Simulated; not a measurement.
The cell is COD entry 2310067, as deposited and not checked against the literature; nothing was relaxed.

YbAg: DFT, PBEsol, all-electron LAPW, scalar-relativistic. What sets it apart from a plain run of this crystal: functional pbesol.

```yaml
crystal:
  lattice:
    - [3.6787, 0.0, 0.0]
    - [0.0, 3.6787, 0.0]
    - [0.0, 0.0, 3.6787]
  atoms:
    - { symbol: Yb, position: [0.5, 0.5, 0.5] }
    - { symbol: Ag, position: [0.0, 0.0, 0.0] }
kpoints:
  mp_grid: { grid: [11, 11, 11] }
  band_path:
    path:
      - [0.0, 0.0, 0.0]
      - [0.0, 0.5, 0.0]
      - [0.5, 0.5, 0.0]
      - [0.0, 0.0, 0.0]
      - [0.5, 0.5, 0.5]
      - [0.0, 0.5, 0.0]
      - [0.5, 0.5, 0.5]
      - [0.5, 0.5, 0.0]
    npoints: 5
scf:
  occupations: { method: fermi_dirac, width: 0.05 }
hamiltonian:
  xc: pbesol
  pseudopotentials: { kind: all_electron, lapw: { basis_error: 0.00025 } }
output:
  forces: true
  stress: true
  eigenvalues: true
```

Output (standing set-up lines are left out):

```
LAPW: plane waves up to 8.264 Å⁻¹, error target 2.5e-4 eV per atom; small_component_spin mean_spin; Ag in spheres of 1.484 Å, 19 of its electrons in bands, Dirac shells []; Yb in spheres of 1.702 Å, 34 of its electrons in bands, Dirac shells []
Functional definition: PBEsol
  exchange = pbesol_x
  correlation = pbesol_c
Basis set: ecut = 260.2218758367154 eV, 461 PW (Γ), exchange–correlation at level 2
Functional: x = pbesol(κ = 0.804, μ = 0.12345679012345678), c = pbesol(β = 0.046)
iter 1 solved again at ethr=6.01e-3 eV; its pass at ethr=1.00e-1 eV (dr2=3.18e0 eV) is discarded
SCF iter   1: F=—  HF=-527016.241298 eV  |F-HF|=—  |Δ(HF+E_count)|=         —  Δρ=5.97e-2  dr2=3.19e0  ethr=6.01e-3  ⟨swp⟩=2.0  Hψ=11652  notcnv=0
preconditioner: auto → Kerker (q_TF=auto, 2.757 Å⁻¹)  [metal: Δε(μ)=0.005 eV  Ē_g=8.935 eV  σ=0.050 eV  W_gap=0.03  n_scr=18 (ndim 8)  ℏωp=30.2 eV  f_vac=0.000  D(μ)=34.03/eV (n_scr^D=1188)]
SCF iter   2: F=—  HF=-527073.407696 eV  |F-HF|=—  |Δ(HF+E_count)|=    5.72e1  Δρ=7.17e-2  dr2=5.95e0  ethr=6.01e-3  ⟨swp⟩=3.0  Hψ=5717  notcnv=0  recentre
iter 3 solved again at ethr=4.18e-4 eV; its pass at ethr=6.01e-3 eV (dr2=2.22e-1 eV) is discarded
SCF iter   3: F=—  HF=-527021.227144 eV  |F-HF|=—  |Δ(HF+E_count)|=    5.22e1  Δρ=1.64e-2  dr2=2.21e-1  ethr=4.18e-4  ⟨swp⟩=2.0  Hψ=9335  notcnv=0
SCF iter   4: F=—  HF=-527015.980017 eV  |F-HF|=—  |Δ(HF+E_count)|=    5.25e0  Δρ=1.48e-2  dr2=1.94e-1  ethr=4.18e-4  ⟨swp⟩=2.1  Hψ=5380  notcnv=0
SCF iter   5: F=—  HF=-527013.694939 eV  |F-HF|=—  |Δ(HF+E_count)|=    2.29e0  Δρ=8.68e-3  dr2=5.65e-2  ethr=3.66e-4  ⟨swp⟩=2.1  Hψ=5392  notcnv=0
SCF iter   6: F=—  HF=-527013.322121 eV  |F-HF|=—  |Δ(HF+E_count)|=         —  Δρ=3.90e-3  dr2=8.65e-3  ethr=1.07e-4  ⟨swp⟩=2.0  Hψ=5679  notcnv=0
the basis was enlarged: its passes take 988.6 KiB over the memory plan, 1 of 1 planned eigensolver slots
SCF iter   7: F=—  HF=-527013.640585 eV  |F-HF|=—  |Δ(HF+E_count)|=   3.18e-1  Δρ=2.24e-2  dr2=5.68e-1  ethr=1.63e-5  ⟨swp⟩=3.0  Hψ=6145  notcnv=0  recentre
SCF iter   8: F=—  HF=-527013.500652 eV  |F-HF|=—  |Δ(HF+E_count)|=   1.40e-1  Δρ=1.73e-2  dr2=3.46e-1  ethr=1.63e-5  ⟨swp⟩=2.0  Hψ=5219  notcnv=0
SCF iter   9: F=—  HF=-527013.278817 eV  |F-HF|=—  |Δ(HF+E_count)|=   2.22e-1  Δρ=2.75e-3  dr2=1.02e-2  ethr=1.63e-5  ⟨swp⟩=2.4  Hψ=5571  notcnv=0
SCF iter  10: F=—  HF=-527013.289577 eV  |F-HF|=—  |Δ(HF+E_count)|=   1.08e-2  Δρ=2.79e-3  dr2=6.98e-3  ethr=1.63e-5  ⟨swp⟩=2.0  Hψ=5126  notcnv=0  recentre
SCF iter  11: F=—  HF=-527013.275171 eV  |F-HF|=—  |Δ(HF+E_count)|=   1.44e-2  Δρ=2.64e-4  dr2=2.34e-5  ethr=1.32e-5  ⟨swp⟩=2.0  Hψ=5115  notcnv=0
SCF iter  12: F=—  HF=-527013.275163 eV  |F-HF|=—  |Δ(HF+E_count)|=   7.55e-6  Δρ=2.80e-4  dr2=1.04e-4  ethr=4.41e-8  ⟨swp⟩=2.2  Hψ=5423  notcnv=0
SCF iter  13: F=—  HF=-527013.275133 eV  |F-HF|=—  |Δ(HF+E_count)|=   3.02e-5  Δρ=1.70e-4  dr2=3.62e-5  ethr=4.41e-8  ⟨swp⟩=2.0  Hψ=5401  notcnv=0
SCF iter  14: F=—  HF=-527013.275113 eV  |F-HF|=—  |Δ(HF+E_count)|=   1.99e-5  Δρ=1.16e-4  dr2=1.67e-5  ethr=4.41e-8  ⟨swp⟩=2.0  Hψ=5399  notcnv=0
SCF iter  15: F=—  HF=-527013.275102 eV  |F-HF|=—  |Δ(HF+E_count)|=   1.11e-5  Δρ=3.67e-5  dr2=1.50e-6  ethr=3.14e-8  ⟨swp⟩=2.0  Hψ=5399  notcnv=0
SCF iter  16: F=—  HF=-527013.275101 eV  |F-HF|=—  |Δ(HF+E_count)|=   7.38e-7  Δρ=1.12e-5  dr2=1.13e-7  ethr=2.84e-9  ⟨swp⟩=2.0  Hψ=5399  notcnv=0
SCF iter  17: F=-527013.275101 eV  HF=-527013.275101 eV  |F-HF|=2.33e-9  |Δ(HF+E_count)|=   3.97e-8  Δρ=2.23e-6  dr2=2.52e-9  ethr=2.14e-10  ⟨swp⟩=2.0  Hψ=5399  notcnv=0
SCF 1 converged in 17 iterations: F = -527013.275101 eV  dr2 = 2.52e-9
NSCF: frozen V_eff on 36 k-points
SCF converged after 17 iterations
Free energy (F): -527013.275101 eV
Harris-Foulkes:  -527013.275101 eV  (|F-HF|=2.33e-9)
Internal energy: -527013.246182 eV  (E = F + TS)
E sigma→0 (E₀):  -527013.260641 eV
Entropy (-TS):   -0.028919 eV (-14.460 meV/atom)
Fermi energy:    14.843033 eV
--- Per-component energies (eV) ---
  E_band       = -1785.526829
  E_kinetic    = 574003.678917
  E_xc         = -11879.584347
  E_electrostatic = -1089137.340752  (all electrons and nuclei)
  E_smearing   = -0.028919  (= −TS)
  E_closure    = 0.000000  (closes the sum)
  E_atoms      = -527007.334524  (free atoms, spherical and without spin; not in F)
  Σ components = -527013.275101   (vs F -527013.275101, Δ=0.00e0)
  Basis errors (estimates in eV, not in F): energy 4.0e-5 per atom: plane waves 2.9e-5 (1.5e-5 summed), levels above the bands 3.0e-55, relativity 5.2e-9, radial functions 1.1e-5, core shells 2.2e-7; eigenvalues (radial functions only) 5.5e-7; not estimated: angular momenta, meshes, grids; target (lapw.basis_error) 2.5e-4; muffin-tin radii Ag 1.484 Å, Yb 1.702 Å
--- Forces (eV/Å), atoms counted from 1 ---
  atom   1  Yb    -0.00000000    -0.00000000     0.00000000
  atom   2  Ag    -0.00000000    -0.00000000     0.00000000
  max |Σ_I F_I| component: 1.45e-31 eV/Å
--- Stress (GPa, compression-positive) ---
       -3.739896       0.000000       0.000000
        0.000000      -3.739896       0.000000
        0.000000       0.000000      -3.739896
  P = ⅓ Tr σ = -3.7399 GPa (-37.399 kbar)
--- Band table (eV; the first three rows and the last of 56) ---
  k-point 0: bands = ["-160.1765", "-160.1765", "-160.1765", "-160.1694", "-160.1694", "-77.3262", "-40.8059", "-40.8059", "-40.8059", "-36.6032", "-8.8675", "-8.8675", "-8.8675", "8.5932", "9.7365", "9.7365", "10.4084", "10.4084", "10.4084", "14.5159", "14.5159", "14.5159", "14.5239", "14.5239", "14.5239", "14.5587", "16.6675", "16.6675", "20.7783", "20.7783", "20.7783", "20.9054"]
  k-point 1: bands = ["-160.1765", "-160.1765", "-160.1765", "-160.1694", "-160.1694", "-77.3262", "-40.8062", "-40.8059", "-40.8059", "-36.6027", "-8.8846", "-8.8663", "-8.8663", "8.7170", "9.7513", "9.7774", "10.3971", "10.3971", "10.4125", "14.5163", "14.5165", "14.5188", "14.5188", "14.5284", "14.5284", "14.5605", "16.5900", "16.6522", "19.8982", "19.8982", "20.3854", "20.8881"]
  k-point 2: bands = ["-160.1765", "-160.1765", "-160.1765", "-160.1694", "-160.1694", "-77.3262", "-40.8071", "-40.8058", "-40.8058", "-36.6013", "-8.9301", "-8.8630", "-8.8630", "9.0751", "9.7915", "9.8952", "10.3673", "10.3673", "10.4236", "14.4948", "14.5183", "14.5264", "14.5264", "14.5412", "14.5412", "14.5653", "16.1840", "16.6101", "19.0823", "19.0823", "19.9398", "20.8418"]
  k-point 55: bands = ["-160.1765", "-160.1765", "-160.1765", "-160.1694", "-160.1694", "-77.3259", "-40.8089", "-40.8089", "-40.8089", "-36.5851", "-9.0238", "-9.0237", "-9.0237", "10.0007", "10.0253", "10.0253", "10.7565", "10.7565", "14.0172", "14.3926", "14.3926", "14.4582", "14.5216", "14.5216", "14.5219", "14.5683", "14.6065", "14.6065", "17.6038", "20.3025", "20.5720", "20.5720"]
```

Semilocal functionals without a Hubbard term describe localised f shells poorly; where the shell is localised, the real material differs.

Cost: the run behind this (2 atoms in its input) took 45 s of wall time on one thread (processor not recorded). The program was a development build.
